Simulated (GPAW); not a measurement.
# ZnO (zincite) (P6_3mc) in GPAW: a series of runs

Aim: see how the results for ZnO (zincite) move with the level of theory and the settings. Levels: r2SCAN, TB-mBJ, PBEsol. Tasks: equation of state, single point, band structure.

All numbers are computed with GPAW 26.7.0; they aren't measurements. Logs are shortened: lines on timing, memory, paths and dates and some standing lists are left out, and cuts for length are marked. The log counts tension as positive stress, the text compression.

**The experiment to reproduce.**

From “Electronic structure of alkaline earth and post-transition metal oxides”, 2009, arxiv:0908.1581, for a bulk crystal of ZnO: band gap 3.37 eV.

The results are compared with them further down.

**1. The crystal as given**

Symmetry: P6_3mc, No. 186, hexagonal system. The conventional cell has a = 3.249 Å, b = 3.249 Å, c = 5.206 Å, α = 90.00°, β = 90.00°, γ = 120.00°. Around Zn (site symmetry 3m) lie 4 O at 1.97 to 1.98 Å. O (site symmetry 3m) has 4 Zn at 1.97 to 1.98 Å as nearest neighbours.

**2. Equation of state, r2SCAN**

run.py reads:

```python
from ase import Atoms
from ase.eos import EquationOfState
from ase.io import Trajectory
from ase.units import GPa
from ase.parallel import parprint
from gpaw import GPAW, PW

atoms = Atoms(['Zn', 'Zn', 'O', 'O'],
              cell=[[3.249308, 0.0, 0.0],
                    [-1.624654, 2.8139832727, 0.0],
                    [0.0, 0.0, 5.205709]],
              scaled_positions=[[0.6666666667, 0.3333333333, 0.0],
                                [0.3333333333, 0.6666666667, 0.5],
                                [0.3333333333, 0.6666666667, 0.87901],
                                [0.6666666667, 0.3333333333, 0.37901]],
              pbc=True)

traj = Trajectory('eos.traj', 'w')
volumes, energies = [], []
for x in [0.94, 0.96, 0.98, 1.0, 1.02, 1.04, 1.06]:
    a = atoms.copy()
    a.set_cell(atoms.cell * x**(1 / 3), scale_atoms=True)
    calc = GPAW(mode=PW(800),
                xc='MGGA_X_R2SCAN+MGGA_C_R2SCAN',
                kpts={'size': (8, 8, 4), 'gamma': True},
                occupations={'name': 'fermi-dirac', 'width': 0.05},
                nbands=31,
                convergence={'density': 1e-05, 'energy': 1e-05},
                maxiter=150,
                txt=f'eos-{x:.2f}.txt')
    a.calc = calc
    energies.append(a.get_potential_energy(force_consistent=True))
    volumes.append(a.get_volume())
    p = -a.get_stress()[:3].mean() / GPa
    calc.write(f'eos-{x:.2f}.gpw')
    traj.write(a)
    parprint(f'{x:.2f} {volumes[-1]:10.4f} A^3 {energies[-1]:14.6f} eV {p:9.3f} GPa', flush=True)

v0, e0, B = EquationOfState(volumes, energies, eos='birchmurnaghan').fit()
parprint(f'V0 = {v0:.4f} A^3, E0 = {e0:.6f} eV, B0 = {B / GPa:.2f} GPa')
```

Potentials or basis: GPAW PAW data sets (gpaw-data 1.2.1), pw.

Launch:

```sh
$ OMP_NUM_THREADS=1 mpirun -n 4 gpaw python run.py
```

The log of the run:

```text
__  _  _
 | _ |_)|_||  |
 |__||  | ||/\| - 26.7.0

Input parameters:
  mode=PW(ecut=800.0),
  convergence={'density': 1e-05, 'energy': 1e-05},
  kpts=MonkhorstPack(size=(8, 8, 4), gamma=True),
  maxiter=150,
  nbands=31,
  occupations=Occupations(name='fermi-dirac', width=0.05),
  xc=XC(name='MGGA_X_R2SCAN+MGGA_C_R2SCAN')

Diagonalizing LCAO Hamiltonian
Converting LCAO to pw mode

        O

        Zn
           O

           Zn

Atoms  # Å, Bohr magnetons
|   | symbol |         x |        y |        z |    initial magnetic moments |
|---|--------|-----------|----------|----------|-----------------------------|
| 0 |     Zn |  1.591488 | 0.918846 | 0.000000 | ( 0.0000,  0.0000,  0.0000) |
| 1 |     Zn | -0.000000 | 1.837693 | 2.549720 | ( 0.0000,  0.0000,  0.0000) |
| 2 |      O | -0.000000 | 1.837693 | 4.482459 | ( 0.0000,  0.0000,  0.0000) |
| 3 |      O |  1.591488 | 0.918846 | 1.932739 | ( 0.0000,  0.0000,  0.0000) |

Unit cell  # Å
| periodic |         x |        y |        z |  lengths |     angles |
|----------|-----------|----------|----------|----------|------------|
|      yes |  3.182977 | 0.000000 | 0.000000 | 3.182977 |  90.000000 |
|      yes | -1.591488 | 2.756539 | 0.000000 | 3.182977 |  90.000000 |
|      yes |  0.000000 | 0.000000 | 5.099440 | 5.099440 | 120.000000 |

Number of symmetries: 6
Symmetry operations  # r_c * U_cc + t_c -> r_c
|   | kind |            matrix            |
|---|------|------------------------------|
| 0 |  σ   |  1, 1, 0,  0,-1, 0,  0, 0, 1 |
| 1 |  E   |  1, 0, 0,  0, 1, 0,  0, 0, 1 |
| 2 |  C3  |  0, 1, 0, -1,-1, 0,  0, 0, 1 |
| 3 |  σ   |  0,-1, 0, -1, 0, 0,  0, 0, 1 |
| 4 |  σ   | -1, 0, 0,  1, 1, 0,  0, 0, 1 |
| 5 |  C3  | -1,-1, 0,  1, 0, 0,  0, 0, 1 |

BZ-sampling:
  Number of BZ points: 256
  Number of IBZ points: 35

  Monkhorst-Pack size: [8, 8, 4]
  Monkhorst-Pack shift: [0.0625, 0.0625, 0.125]

K-points  # in reciprocal-cell coordinates
|     |                                coordinates |     weight |
|-----|--------------------------------------------|------------|
|   0 | (  0.00000000,   0.00000000,   0.00000000) | 0.00390625 |
|   1 | (  0.00000000,   0.00000000,   0.25000000) | 0.00781250 |
|   2 | (  0.00000000,   0.00000000,   0.50000000) | 0.00390625 |
|   3 | (  0.12500000,   0.00000000,  -0.25000000) | 0.02343750 |
|   4 | (  0.12500000,   0.00000000,   0.00000000) | 0.02343750 |
|   5 | (  0.12500000,   0.00000000,   0.25000000) | 0.02343750 |
|   6 | (  0.12500000,   0.00000000,   0.50000000) | 0.02343750 |
|   7 | (  0.25000000,  -0.12500000,   0.00000000) | 0.02343750 |
|   8 | (  0.25000000,  -0.12500000,   0.25000000) | 0.04687500 |
|   9 | (  0.25000000,  -0.12500000,   0.50000000) | 0.02343750 |
| ... |                                            |            |
|  34 | (  0.50000000,   0.50000000,   0.50000000) | 0.01171875 |

Plane wave coefficients: 2340
Cutoff: 800.0 eV

Spin-components: 1 (collinear spins)
Bands:           31
Projectors:      22
Spin-degeneracy: 2
Datatype:        complex128

Parallelization:
  kpt:    4
  domain: 1
  band:   1

Density:
  Valence electrons: 36.0
  Components: 1
  Grid points: [21 21 35]
  Charge: 0.0  # |e|

Potential:
  Grid points: [21 21 35]

species:
  Zn:
    name:    Zinc
    Z:       30.0
    valence: 12
    core:    18
    charge:  0.0  # [|e|]
    compensation charges:
      type: gauss
      rc: 0.37  # [Å]
      lmax: 2
    cutoffs:
      filter: 2.14  # [Å]
      core: 2.28  # [Å]
    projectors
    | kind |    occ | energy [eV] | rcut [Å] |
    |------|--------|-------------|----------|
    |   4s |  2.000 |      -5.977 |    1.286 |
    |   4p |  0.000 |      -1.117 |    1.270 |
    |   3d | 10.000 |     -10.142 |    1.180 |
    |    s |        |      21.234 |    1.286 |
    |    p |        |      26.095 |    1.270 |
    |    d |        |      17.070 |    1.180 |

    Using partial waves for Zn as LCAO basis

  O:
    name:    Oxygen
    Z:       8.0
    valence: 6
    core:    2
    charge:  0.0  # [|e|]
    compensation charges:
      type: gauss
      rc: 0.21  # [Å]
      lmax: 2
    cutoffs:
      filter: 1.17  # [Å]
      core: 0.83  # [Å]
    projectors
    | kind |    occ | energy [eV] | rcut [Å] |
    |------|--------|-------------|----------|
    |   2s |  2.000 |     -23.961 |    0.688 |
    |   2p |  4.000 |      -9.029 |    0.598 |
    |    s |        |       3.251 |    0.688 |
    |    p |        |      18.182 |    0.598 |
    |    d |        |       0.000 |    0.619 |

    Using partial waves for O as LCAO basis

Reference energy: -101804.357908  # eV

eigensolver:
  PPCG
  Converge bands: occupied
  niter=2

density mixing:
  MSR1-Mixer
  Pratt-step length: 0.05
  Maximum mixing coefficient: 0.75
  Old densities: 10
  SVD Regularization: 0.005
  Good broyden scale: 1.0
  Trust region scale: 1.0
  Backstep threshold: 4.0
  History deletion threshold: 6.0
  Fourier metric: weight=20.0, sigma=0.015

occupation numbers:
  Fermi-Dirac:
    width: 0.0500  # eV

poisson solver:
  ecut: 6400.0  # eV

xc functional:
  name: MGGA_X_R2SCAN+MGGA_C_R2SCAN with 2 nearest neighbor stencil

convergence criteria:
[... 6 lines left out ...]
|iter     | |      energy | eigst |  dens |
|---------|-|-------------|-------|-------|
|iter:   1| |  -44.130326 | +0.49 |       |
|iter:   2| |  -36.349071 | -0.88 | -1.00 |
|iter:   3| |  -36.214729 | -0.79 | -1.02 |
|iter:   4| |  -34.665872 | -1.02 | -1.11 |
|iter:   5| |  -34.603891 | -2.15 | -1.69 |
|iter:   6| |  -34.618337 | -2.47 | -1.99 |
|iter:   7| |  -34.618181 | -4.52 | -3.10 |
|iter:   8| |  -34.618211c| -5.08 | -3.45 |
|iter:   9| |  -34.618211c| -7.39 | -4.39 |
|iter:  10| |  -34.618211c| -7.59c| -5.23c|

Converged in 10 steps
Energy contributions relative to reference atoms: (reference = -101804.357908)

Energy contributions:
  Kinetic:          75.572028
  Coulomb:         -65.231240
  Zero:              0.244193
  External:          0.000000
  Xc:              -45.203193
  Entropy:          -0.000000
  Spinorbit:         0.000000
  ----------------------------
  Free energy:     -34.618211
  Extrapolated:    -34.618211

dipole moment: (-0.000001, 0.000001, -7.946420)  # |e|*Ang

Fermi level: 5.036
Eigenvalues  # (at kpt = [0.000, 0.000, 0.000])
| band index |      eig [eV] | occ [0-2] |
|------------|---------------|-----------|
|          0 |       -15.258 |     2.000 |
|        ... |               |           |
|         10 |        -0.071 |     2.000 |
|         11 |        -0.071 |     2.000 |
|         12 |         0.205 |     2.000 |
|         13 |         3.433 |     2.000 |
|         14 |         3.433 |     2.000 |
|         15 |         4.244 |     2.000 |
[... 8 lines left out ...]
|         24 |        19.803 |     0.000 |
|         25 |        19.803 |     0.000 |
|        ... |               |           |
|         30 |        25.477 |     0.000 |

Gap: 1.334 eV
Transition (v -> c):
  (s=0, k=0, n=17, [0.00, 0.00, 0.00]) -> (s=0, k=0, n=18, [0.00, 0.00, 0.00])
No difference between direct/indirect transitions

Stress tensor  # eV/Ang^3
|         x |         y |         z |
|-----------|-----------|-----------|
| -0.049963 |  0.000000 |  0.000000 |
|  0.000000 | -0.049963 | -0.000000 |
|  0.000000 | -0.000000 | -0.062368 |

# Writing to eos-0.94.gpw (mode='')
```

Wall time 4.8 min (4 MPI ranks of Arm Neoverse V2, shared host); peak memory 0.72 GiB.

Results:

| Item | Value |
| --- | --- |
| Equilibrium volume | 11.78 Å³/atom (rough: see the caveat) |
| Bulk modulus at fixed shape and positions | 152 GPa (rough) |

Energy against volume, from the lowest point:
| volume (Å³/atom) | energy (meV/atom) |
| --- | --- |
| 11.186 | 14.96 |
| 11.424 | 4.79 |
| 11.662 | 0.00 |
| 11.900 | 0.06 |
| 12.138 | 4.42 |
| 12.376 | 12.63 |
| 12.614 | 24.27 |

Caveat: the cell was scaled at fixed shape and fractional positions, which overstates the stiffness of a crystal with free parameters, most of all of layers and chains; the PAW data sets were made with another functional, which shifts forces and pressure a little.

**3. Single point, TB-mBJ**

run.py reads:

```python
from ase import Atoms
from ase.dft.bandgap import bandgap
from ase.io import write
from gpaw import GPAW, PW

atoms = Atoms(['Zn', 'Zn', 'O', 'O'],
              cell=[[3.249308, 0.0, 0.0],
                    [-1.624654, 2.8139832727, 0.0],
                    [0.0, 0.0, 5.205709]],
              scaled_positions=[[0.6666666667, 0.3333333333, 0.0],
                                [0.3333333333, 0.6666666667, 0.5],
                                [0.3333333333, 0.6666666667, 0.87901],
                                [0.6666666667, 0.3333333333, 0.37901]],
              pbc=True)

calc = GPAW(mode=PW(800),
            xc='TB09',
            kpts={'size': (8, 8, 4), 'gamma': True},
            occupations={'name': 'fermi-dirac', 'width': 0.05},
            nbands=31,
            convergence={'density': 1e-05, 'energy': 1e-05},
            eigensolver='cg',
            maxiter=150,
            txt='gpaw.txt')
atoms.calc = calc
energy = atoms.get_potential_energy()
calc.write('gs.gpw')
write('result.traj', atoms)
print('Fermi level:', round(calc.get_fermi_level(), 4), 'eV')
print(f'Gap: {bandgap(calc)[0]:.4f} eV, direct: {bandgap(calc, direct=True)[0]:.4f} eV')
```

Potentials or basis: GPAW PAW data sets for LDA (gpaw-data 1.2.1), pw.

Launch:

```sh
$ OMP_NUM_THREADS=1 python run.py
```

Run time: 7.8 min. Hardware: 1 thread of Arm Neoverse V2, shared host; peak memory 0.33 GiB.

Results (log left out):

```
Band gap on the k mesh : 2.54 eV, direct
```

Levels at points of the mesh, in eV from the valence-band top:
| k point | band 15 | band 16 | band 17 | band 18 | band 19 | band 20 | band 21 | band 22 |
| --- | --- | --- | --- | --- | --- | --- | --- | --- |
| (0.00, 0.00, 0.00) | -0.74 | -0.08 | 0.00 | 0.00 | 2.54 | 7.21 | 9.96 | 14.79 |
| (0.00, 0.00, 0.50) | -0.37 | -0.37 | -0.37 | -0.37 | 5.00 | 5.00 | 12.13 | 12.13 |
| (0.50, 0.50, 0.00) | -2.42 | -2.07 | -1.06 | -0.77 | 7.59 | 8.49 | 9.38 | 10.59 |
| (0.50, 0.50, 0.50) | -1.37 | -1.37 | -1.23 | -1.23 | 7.52 | 7.52 | 10.35 | 10.35 |

Caveat: a model potential gives levels but no total energy; the PAW data sets were made with another functional, which shifts forces and pressure a little.

**4. Band structure, PBEsol**

Edit run.py of step 3 so:

```diff
@@ -3,3 +3,6 @@
 from ase.io import write
-from gpaw import GPAW, PW
+from ase.units import GPa
+from gpaw import GPAW, PW, setup_paths
+
+setup_paths.insert(0, '.')
 
@@ -16,3 +19,3 @@
 calc = GPAW(mode=PW(800),
-            xc='TB09',
+            xc='PBEsol',
             kpts={'size': (8, 8, 4), 'gamma': True},
@@ -21,3 +24,2 @@
             convergence={'density': 1e-05, 'energy': 1e-05},
-            eigensolver='cg',
             maxiter=150,
@@ -26,5 +28,18 @@
 energy = atoms.get_potential_energy()
+forces = atoms.get_forces()
+stress = atoms.get_stress()
 calc.write('gs.gpw')
 write('result.traj', atoms)
+print(f'Energy: {energy:.6f} eV')
+print('Forces (eV/A):')
+print(forces.round(4))
+print('Stress (GPa):', (stress / GPa).round(3))
 print('Fermi level:', round(calc.get_fermi_level(), 4), 'eV')
 print(f'Gap: {bandgap(calc)[0]:.4f} eV, direct: {bandgap(calc, direct=True)[0]:.4f} eV')
+
+path = atoms.cell.bandpath('GMKGALHA,LM,KH', npoints=80, eps=1e-4)
+bs_calc = calc.fixed_density(kpts=path, symmetry='off', nbands=45,
+                             convergence={'bands': 'CBM+6.0', 'eigenstates': 1e-6}, txt='bands.txt')
+bs = bs_calc.band_structure()
+bs.write('bs.json')
+print(f'Gap on the path: {bandgap(bs_calc)[0]:.4f} eV')
```

Potentials or basis: PAW data sets generated in the run's folder for this functional, pw.

Launch:

```sh
$ gpaw-setup -f PBEsol O Zn
$ OMP_NUM_THREADS=1 python run.py
```

It took 2.2 min on 1 thread of Arm Neoverse V2, shared host; peak memory 0.44 GiB.

It converged, with:

- Free energy: -20.0564 eV
- Pressure: -1.5 GPa
- Largest force: 0.063 eV/Å
- Band gap on the k mesh: 0.69 eV, direct
- Band gap along the path: 0.69 eV, direct

Forces in eV/Å, atoms in the order of the input:
```
Zn   0.000  0.000 -0.063
Zn   0.000  0.000 -0.063
O    0.000  0.000  0.063
O    0.000  0.000  0.063
```

Stress tensor (GPa, compression positive):
```
-2.08  0.00  0.00
 0.00 -2.08  0.00
 0.00  0.00 -0.42
```

Levels at the corners of the path, in eV from the valence-band top:
| point | band 14 | band 15 | band 16 | band 17 | band 18 | band 19 | band 20 |
| --- | --- | --- | --- | --- | --- | --- | --- |
| Γ | -0.82 | -0.82 | -0.07 | 0.00 | 0.00 | 0.69 | 5.11 |
| M | -3.55 | -2.84 | -2.30 | -1.30 | -0.83 | 5.68 | 6.71 |
| K | -3.51 | -3.51 | -1.93 | -1.93 | -1.73 | 7.51 | 7.61 |
| Γ | -0.82 | -0.82 | -0.07 | 0.00 | 0.00 | 0.69 | 5.11 |
| A | -2.24 | -0.40 | -0.40 | -0.40 | -0.40 | 3.38 | 3.38 |
| L | -3.75 | -1.52 | -1.52 | -1.36 | -1.36 | 5.58 | 5.58 |
| H | -3.70 | -2.70 | -2.70 | -1.24 | -1.24 | 7.85 | 7.85 |
| A | -2.24 | -0.40 | -0.40 | -0.40 | -0.40 | 3.38 | 3.38 |
| L | -3.75 | -1.52 | -1.52 | -1.36 | -1.36 | 5.58 | 5.58 |
| M | -3.55 | -2.84 | -2.30 | -1.30 | -0.83 | 5.68 | 6.71 |
| K | -3.51 | -3.51 | -1.93 | -1.93 | -1.73 | 7.51 | 7.61 |
| H | -3.70 | -2.70 | -2.70 | -1.24 | -1.24 | 7.85 | 7.85 |

**5. Band structure, r2SCAN**

Edit run.py of step 4 so:

```diff
@@ -4,5 +4,3 @@
 from ase.units import GPa
-from gpaw import GPAW, PW, setup_paths
-
-setup_paths.insert(0, '.')
+from gpaw import GPAW, PW
 
@@ -19,3 +17,3 @@
 calc = GPAW(mode=PW(800),
-            xc='PBEsol',
+            xc='MGGA_X_R2SCAN+MGGA_C_R2SCAN',
             kpts={'size': (8, 8, 4), 'gamma': True},
```

Potentials or basis: GPAW PAW data sets (gpaw-data 1.2.1), pw.

Launch:

```sh
$ OMP_NUM_THREADS=1 python run.py
```

Wall time 6.4 min (1 thread of Arm Neoverse V2, shared host); peak memory 0.53 GiB.

The run converged. Its results:

| Quantity | Value |
| --- | --- |
| Free energy | -34.6778 eV |
| Pressure | -1.7 GPa |
| Largest force | 0.070 eV/Å |
| Band gap on the k mesh | 1.24 eV, direct |
| Band gap along the path | 1.24 eV, direct |

Forces in eV/Å, atoms in the order of the input:
```
Zn   0.000  0.000 -0.068
Zn   0.000  0.000 -0.068
O    0.000  0.000  0.070
O    0.000  0.000  0.067
```

Stress tensor (GPa, compression positive):
```
-2.21  0.00  0.00
 0.00 -2.21  0.00
 0.00  0.00 -0.57
```

Levels at the corners of the path, in eV from the valence-band top:
| point | band 16 | band 17 | band 18 | band 19 | band 20 |
| --- | --- | --- | --- | --- | --- |
| Γ | -0.08 | 0.00 | 0.00 | 1.24 | 5.84 |
| M | -2.33 | -1.29 | -0.85 | 6.40 | 7.34 |
| K | -1.94 | -1.94 | -1.73 | 8.13 | 8.40 |
| Γ | -0.08 | 0.00 | 0.00 | 1.24 | 5.84 |
| A | -0.41 | -0.41 | -0.41 | 3.93 | 3.93 |
| L | -1.54 | -1.38 | -1.38 | 6.25 | 6.25 |
| H | -2.70 | -1.26 | -1.26 | 8.49 | 8.49 |
| A | -0.41 | -0.41 | -0.41 | 3.93 | 3.93 |
| L | -1.54 | -1.38 | -1.38 | 6.25 | 6.25 |
| M | -2.33 | -1.29 | -0.85 | 6.40 | 7.34 |
| K | -1.94 | -1.94 | -1.73 | 8.13 | 8.40 |
| H | -2.70 | -1.26 | -1.26 | 8.49 | 8.49 |

Caveat: the PAW data sets were made with another functional, which shifts forces and pressure a little.

**6. Summary**

| task | level | potentials or basis | ranks | band path | band points | gap on the mesh (eV) | pressure (GPa) | largest force (eV/Å) |
| --- | --- | --- | --- | --- | --- | --- | --- | --- |
| equation of state | r2SCAN | GPAW PAW data sets (gpaw-data 1.2.1), pw | 4 | - | - | - | - | - |
| single point | TB-mBJ | GPAW PAW data sets for LDA (gpaw-data 1.2.1), pw | - | - | - | 2.54 | - | - |
| band structure | PBEsol | PAW data sets generated in the run's folder for this functional, pw | - | GMKGALHA,LM,KH | 80 | 0.69 | -1.5 | 0.06 |
| band structure | r2SCAN | GPAW PAW data sets (gpaw-data 1.2.1), pw | - | GMKGALHA,LM,KH | 80 | 1.24 | -1.7 | 0.07 |

Alike in all rows: no spin polarisation; cell as given; k mesh 8 × 8 × 4; cutoff (eV) 800; smearing fermi-dirac 0.05 eV.

Caveats: the PAW data sets were made with another functional, which shifts forces and pressure a little (some runs); the cell was scaled at fixed shape and fractional positions, which overstates the stiffness of a crystal with free parameters, most of all of layers and chains (some runs); a model potential gives levels but no total energy (some runs).

Total energies depend on the potentials used, so only differences within one code and one set of settings carry meaning.

**7. Against experiment**

Step 3. Against the measured gap of ZnO, 3.37 eV (quoted in “Electronic structure of alkaline earth and post-transition metal oxides”, 2009, arxiv:0908.1581), the calculated 2.54 eV is off by -0.83 eV. The value is that of TB-mBJ, without temperature or zero-point motion.

Step 4. Against the measured gap of ZnO, 3.37 eV (quoted in “Electronic structure of alkaline earth and post-transition metal oxides”, 2009, arxiv:0908.1581), the calculated 0.69 eV is off by -2.68 eV. So large a miss can be the level of theory's own, or it may mean another phase, state or a wrong row. The value is that of PBEsol, without temperature or zero-point motion. Semilocal functionals fall short of measured gaps as a rule.

Step 5. Against the measured gap of ZnO, 3.37 eV (quoted in “Electronic structure of alkaline earth and post-transition metal oxides”, 2009, arxiv:0908.1581), the calculated 1.24 eV is off by -2.13 eV. So large a miss can be the level of theory's own, or it may mean another phase, state or a wrong row. The value is that of r2SCAN, without temperature or zero-point motion.
